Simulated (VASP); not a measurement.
# AlP (F-43m) in VASP: a series of runs, part 2 of 3

VASP 6.6.1.

### 3 Optical spectrum, PBEsol (volume scaled by 1.25)

Input file INCAR:

```
ALGO = Fast
CSHIFT = 0.1
EDIFF = 1E-6
ENCUT = 520
GGA = PS
ISIF = 2
ISMEAR = 0
LASPH = T
LCHARG = F
LOPTICS = T
LREAL = F
LWAVE = F
NBANDS = 52
NEDOS = 1000
NELM = 60
PREC = Accurate
SIGMA = 0.1
```

Input file KPOINTS:

```
k-points
0
Gamma
  8 8 8
```

Input file POSCAR:

```
AlP
1.0
    0.0000000000      2.9359558738      2.9359558738
    2.9359558738      0.0000000000      2.9359558738
    2.9359558738      2.9359558738      0.0000000000
P Al
1 1
Cartesian
    4.4039338107      4.4039338107      4.4039338107
    0.0000000000      0.0000000000      0.0000000000
```

Potentials or basis: VASP PAW PBE potentials, release 64 (P, Al).

Run with:

```console
cat potpaw_PBE.64/P/POTCAR potpaw_PBE.64/Al/POTCAR > POTCAR
mpirun -np 1 vasp_std > vasp.out
```

OUTCAR:

```text
EDIFF = 1E-6
   ENCUT = 520
   GGA = PS
   ISIF = 2
   ISMEAR = 0
   LASPH = T
   LREAL = F
   NELM = 60
   PREC = Accurate

 ion  position               nearest neighbor table
   1  0.750  0.750  0.750-   2 2.54   2 2.54   2 2.54   2 2.54
   2  0.000  0.000  0.000-   1 2.54   1 2.54   1 2.54   1 2.54

  LATTYP: Found a face centered cubic cell.
 ALAT       =     5.8719117476

  Lattice vectors:

 A1 = (   0.0000000000,   2.9359558738,   2.9359558738)
 A2 = (   2.9359558738,   0.0000000000,   2.9359558738)
 A3 = (   2.9359558738,   2.9359558738,   0.0000000000)

Analysis of symmetry for initial positions (statically):
=====================================================================
 Subroutine PRICEL returns:
 Original cell was already a primitive cell.

 Routine SETGRP: Setting up the symmetry group for a
 face centered cubic supercell.

 Subroutine GETGRP returns: Found 24 space group operations
 (whereof 24 operations were pure point group operations)
 out of a pool of 48 trial point group operations.

The static configuration has the point symmetry T_d .

Analysis of symmetry for dynamics (positions and initial velocities):
=====================================================================
 Subroutine PRICEL returns:
 Original cell was already a primitive cell.

 Routine SETGRP: Setting up the symmetry group for a
 face centered cubic supercell.

 Subroutine GETGRP returns: Found 24 space group operations
 (whereof 24 operations were pure point group operations)
 out of a pool of 48 trial point group operations.

The dynamic configuration has the point symmetry T_d .

 Subroutine INISYM returns: Found 24 space group operations
 (whereof 24 operations are pure point group operations),
 and found     1 'primitive' translations

----------------------------------------------------------------------------------------

                                     Primitive cell

  volume of cell :      50.6149

  direct lattice vectors                    reciprocal lattice vectors
     0.000000000  2.935955874  2.935955874    -0.170302287  0.170302287  0.170302287
     2.935955874  0.000000000  2.935955874     0.170302287 -0.170302287  0.170302287
     2.935955874  2.935955874  0.000000000     0.170302287  0.170302287 -0.170302287

  length of vectors
[... 131 lines left out ...]

 E-fermi :   3.1456     XC(G=0):  -8.5523

 val. band max:        2.7265809585   @ k =   0.0000   0.0000   0.0000
 cond. band min:       4.2017291230   @ k =   0.0000   0.0000   0.0000
 fundamental gap:      1.4751481645
 Fermi energy:         3.1456224623

 k-point     1 :       0.0000    0.0000    0.0000
  band No.  band energies     occupation
      1      -7.6814      2.00000
      2       2.7266      2.00000
      3       2.7266      2.00000
      4       2.7266      2.00000
      5       4.2017      0.00000
      6       6.9210      0.00000
[... 433 lines left out ...]
      3       0.5755      2.00000
      4       1.5393      2.00000
      5       6.1069      0.00000
      6       6.9288      0.00000
[... 8 lines left out ...]
     15      19.6289      0.00000
     16      19.8345      0.00000

 [... further k-points ...]

 [bands above 16 left out]

------------------------ aborting loop because EDIFF is reached ----------------------------------------

  FORCE on cell =-STRESS in cart. coord.  units (eV):
  Direction    XX          YY          ZZ          XY          YZ          ZX
  --------------------------------------------------------------------------------------
  -------------------------------------------------------------------------------------
  Total       -3.7095662     -3.7095662     -3.7095662      0.0000000      0.0000000      0.0000000
  in kB     -117.4235325   -117.4235325   -117.4235325      0.0000000      0.0000000      0.0000000
  external PRESSURE =    -117.4235325 kB  Pullay stress =       0.0000000 kB

 VOLUME and BASIS-vectors are now :
 -----------------------------------------------------------------------------
  energy-cutoff  :      520.00
  volume of cell :       50.61
      direct lattice vectors                 reciprocal lattice vectors
     0.000000000  2.935955874  2.935955874    -0.170302287  0.170302287  0.170302287
     2.935955874  0.000000000  2.935955874     0.170302287 -0.170302287  0.170302287
     2.935955874  2.935955874  0.000000000     0.170302287  0.170302287 -0.170302287

 POSITION                                       TOTAL-FORCE (eV/Angst)
 -----------------------------------------------------------------------------------
      4.40393      4.40393      4.40393        -0.000000     -0.000000     -0.000000
      0.00000      0.00000      0.00000         0.000000      0.000000      0.000000
 -----------------------------------------------------------------------------------
    total drift:                                0.000000      0.000000      0.000000

  FREE ENERGIE OF THE ION-ELECTRON SYSTEM (eV)
  ---------------------------------------------------
  free  energy   TOTEN  =       -10.5685863201 eV

  energy  without entropy=      -10.5685863201  energy(sigma->0) =      -10.56858632

 electrical conductivity sigma (Mega S m-1) (frequency dependency in vasprun.xml)
  --------------------------------------------------------------------------------------
       0.000       0.000      -0.000
      -0.000       0.000      -0.000
       0.000      -0.000       0.000

  frequency dependent IMAGINARY DIELECTRIC FUNCTION (independent particle, no local field effects) density-density
     E(ev)      X         Y         Z        XY        YZ        ZX
  --------------------------------------------------------------------------------------------------------------
     0.00000     0.00000     0.00000     0.00000     0.00000     0.00000     0.00000
     0.71760     0.15572     0.15572     0.15572     0.00000     0.00000     0.00000
     1.43520     2.49885     2.49885     2.49885     0.00000     0.00000     0.00000
     2.15279     2.26536     2.26536     2.26536     0.00000     0.00000     0.00000
     2.87039     6.31693     6.31693     6.31693     0.00000    -0.00000     0.00000
     3.58799    20.74779    20.74779    20.74779    -0.00000    -0.00000     0.00000
[... 92 lines left out ...]
    70.32456     0.00012     0.00012     0.00012     0.00000     0.00000     0.00000
    71.04216     0.00012     0.00012     0.00012     0.00000     0.00000     0.00000

  frequency dependent      REAL DIELECTRIC FUNCTION (independent particle, no local field effects) density-density
     E(ev)        X           Y           Z          XY          YZ          ZX
  --------------------------------------------------------------------------------------------------------------
     0.00000    10.50991    10.50991    10.50991     0.00000     0.00000     0.00000
     0.71760    11.00173    11.00173    11.00173    -0.00000     0.00000     0.00000
     1.43520    12.51107    12.51107    12.51107    -0.00000    -0.00000     0.00000
     2.15279    16.62256    16.62256    16.62256    -0.00000    -0.00000     0.00000
     2.87039    11.60812    11.60812    11.60812    -0.00000     0.00000     0.00000
     3.58799    14.36894    14.36894    14.36894     0.00000     0.00000     0.00000
[... 92 lines left out ...]
    70.32456     0.95827     0.95827     0.95827     0.00000    -0.00000    -0.00000
    71.04216     0.95914     0.95914     0.95914     0.00000    -0.00000    -0.00000

  frequency dependent IMAGINARY DIELECTRIC FUNCTION (independent particle, no local field effects) current-current
     E(ev)      X         Y         Z        XY        YZ        ZX
  --------------------------------------------------------------------------------------------------------------
     0.00000    26.57133    26.57133    26.57133    -0.00000    -0.00000     0.00000
     0.71760     2.95023     2.95023     2.95023    -0.00000    -0.00000     0.00000
     1.43520     4.13963     4.13963     4.13963    -0.00000    -0.00000     0.00000
     2.15279     3.78108     3.78108     3.78108    -0.00000    -0.00000    -0.00000
     2.87039     7.02598     7.02598     7.02598    -0.00000    -0.00000    -0.00000
     3.58799    21.58315    21.58315    21.58315     0.00000     0.00000     0.00000
[... 92 lines left out ...]
    70.32456     0.00000     0.00000     0.00000     0.00000     0.00000    -0.00000
    71.04216     0.00000     0.00000     0.00000     0.00000     0.00000    -0.00000

  frequency dependent      REAL DIELECTRIC FUNCTION (independent particle, no local field effects) current-current
     E(ev)        X           Y           Z          XY          YZ          ZX
  --------------------------------------------------------------------------------------------------------------
     0.00000    10.49422    10.49422    10.49422     0.00000     0.00000    -0.00000
     0.71760    10.97690    10.97690    10.97690     0.00000     0.00000    -0.00000
     1.43520    12.08267    12.08267    12.08267     0.00000     0.00000    -0.00000
     2.15279    16.48203    16.48203    16.48203     0.00000     0.00000    -0.00000
     2.87039    11.26949    11.26949    11.26949     0.00000     0.00000     0.00000
     3.58799    13.15985    13.15985    13.15985     0.00000     0.00000     0.00000
[... 92 lines left out ...]
    70.32456     0.95828     0.95828     0.95828    -0.00000    -0.00000    -0.00000
    71.04216     0.95915     0.95915     0.95915    -0.00000    -0.00000    -0.00000
```

OSZICAR:

```text
N       E                     dE             d eps       ncg     rms          rms(c)
DAV:   1     0.177530390236E+02    0.17753E+02   -0.21841E+03  3016   0.114E+02
DAV:   2    -0.101319428339E+02   -0.27885E+02   -0.26226E+02  3736   0.368E+01
DAV:   3    -0.108780835706E+02   -0.74614E+00   -0.73919E+00  3776   0.521E+00
DAV:   4    -0.108804429407E+02   -0.23594E-02   -0.23584E-02  3788   0.287E-01
DAV:   5    -0.108804551784E+02   -0.12238E-04   -0.12237E-04  3752   0.212E-02    0.357E+00
RMM:   6    -0.106056686268E+02    0.27479E+00   -0.64279E-03  3257   0.124E-01    0.231E+00
RMM:   7    -0.105712275915E+02    0.34441E-01   -0.27182E-03  3563   0.949E-02    0.101E+00
RMM:   8    -0.105683218184E+02    0.29058E-02   -0.29349E-03  3855   0.887E-02    0.168E-01
RMM:   9    -0.105685710885E+02   -0.24927E-03   -0.12491E-04  3984   0.205E-02    0.355E-02
RMM:  10    -0.105685860536E+02   -0.14965E-04   -0.14345E-05  4038   0.665E-03    0.869E-03
RMM:  11    -0.105685863201E+02   -0.26654E-06   -0.11818E-06  4212   0.213E-03
   1 F= -.10568586E+02 E0= -.10568586E+02  d E =-.782112E-11
 imaginary and real dielectric function
```

Hardware: 1 thread of Intel Xeon Platinum 8488C (Sapphire Rapids), shared host.

Results:

* Free energy: -10.5686 eV
* Pressure: -11.7 GPa
* Band gap on the k mesh: 1.48 eV, direct

Dielectric function (mean over the directions given):
| energy (eV) | real part | imaginary part |
| --- | --- | --- |
| 0.29 | 10.58 | 0.05 |
| 0.79 | 11.12 | 0.18 |
| 1.29 | 12.80 | 1.15 |
| 1.79 | 12.62 | 0.94 |
| 2.30 | 18.31 | 5.35 |
| 2.80 | 10.02 | 7.71 |
| 3.30 | 18.63 | 13.10 |
| 3.80 | 5.78 | 25.86 |
| 4.31 | 0.34 | 11.29 |
| 4.81 | 0.09 | 9.69 |
| 5.31 | -7.00 | 14.14 |
| 5.81 | -4.63 | 5.18 |
| 6.31 | -4.59 | 5.32 |
| 6.82 | -3.63 | 2.72 |
| 7.32 | -2.46 | 3.20 |
| 7.82 | -3.31 | 2.73 |
| 8.32 | -2.93 | 2.21 |
| 8.83 | -2.06 | 0.83 |
| 9.33 | -1.55 | 1.35 |
| 9.83 | -1.88 | 0.87 |
| 10.33 | -1.15 | 0.57 |
| 10.84 | -1.17 | 0.55 |
| 11.34 | -0.65 | 0.40 |
| 11.84 | -0.50 | 0.47 |
| 12.34 | -0.41 | 0.49 |
| 12.85 | -0.37 | 0.33 |
| 13.35 | -0.24 | 0.30 |
| 13.85 | -0.20 | 0.35 |
| 14.35 | -0.15 | 0.24 |
| 14.85 | -0.03 | 0.18 |
| 15.36 | 0.05 | 0.19 |
| 15.86 | 0.12 | 0.22 |
| 16.36 | 0.13 | 0.12 |
| 16.86 | 0.19 | 0.14 |
| 17.37 | 0.24 | 0.09 |
| 17.87 | 0.32 | 0.10 |
| 18.37 | 0.35 | 0.09 |
| 18.87 | 0.38 | 0.09 |
| 19.38 | 0.40 | 0.09 |
| 19.95 | 0.43 | 0.07 |

Caveat: spectra need much finer meshes, so this one isn't converged; independent-particle spectra lack excitons; the PAW data sets were made with another functional, which shifts forces and pressure a little. A k mesh can miss the band edges.

(Continued in part 3 of 3.)
